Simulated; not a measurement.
**Magnetic orders of NiAs2O6**

Method: DFT PBE, scalar-relativistic, plane waves, PAW.

```
CELL_PARAMETERS angstrom
4.77613 0.00000 0.00000
-2.38806 4.13625 0.00000
0.00000 0.00000 4.42010
ATOMIC_POSITIONS crystal
Ni 0.00000 0.00000 0.00000
As 0.33333 0.66667 0.50000
As 0.66667 0.33333 0.50000
O 0.36123 0.36123 0.72796
O 0.63877 0.00000 0.72796
O 0.00000 0.63877 0.72796
O 0.36123 0.00000 0.27204
O 0.00000 0.36123 0.27204
O 0.63877 0.63877 0.27204
```

```
plane-wave cutoff                               : 420 eV
Γ-centred k-mesh                                : 6×6×6
occupation rule                                 : Gaussian smearing, 0.02 eV
list of starting moments (μB, in atom order)    : 2 0 0 0 0 0 0 0 0
check for lower electronic states after the SCF : on
```

Each order was relaxed in cell and atoms. No Hubbard U is used, and semilocal functionals often make open-shell oxides metallic. Site moments are spin moments in atom-centred spheres that scale with the neighbour distance. The states are those that the runs reached from these starts; a lower one can exist. No antiferromagnetic start is among these.

Starts tried: no spin; ferromagnetic. Which state comes out lowest, and what are the moments?

The lowest state is ferromagnetic, reached from the start “ferromagnetic”, with site moments (μB) Ni +1.63, O +0.05 (×6).

| start | ends | energy above lowest (meV/atom) | site moments (μB) | gap on mesh (eV) | volume (Å³/atom) |
| --- | --- | --- | --- | --- | --- |
| no spin | non-magnetic | 99.0 | none over 0.05 | metal | 10.05 |
| ferromagnetic | ferromagnetic | 0.00 | Ni +1.63, O +0.05 (×6) | 1.20 | 10.11 |

Cost: 2 runs of about 3.8 core-minutes in all, on AMD EPYC 7B13 (Zen 3) (shared hosts).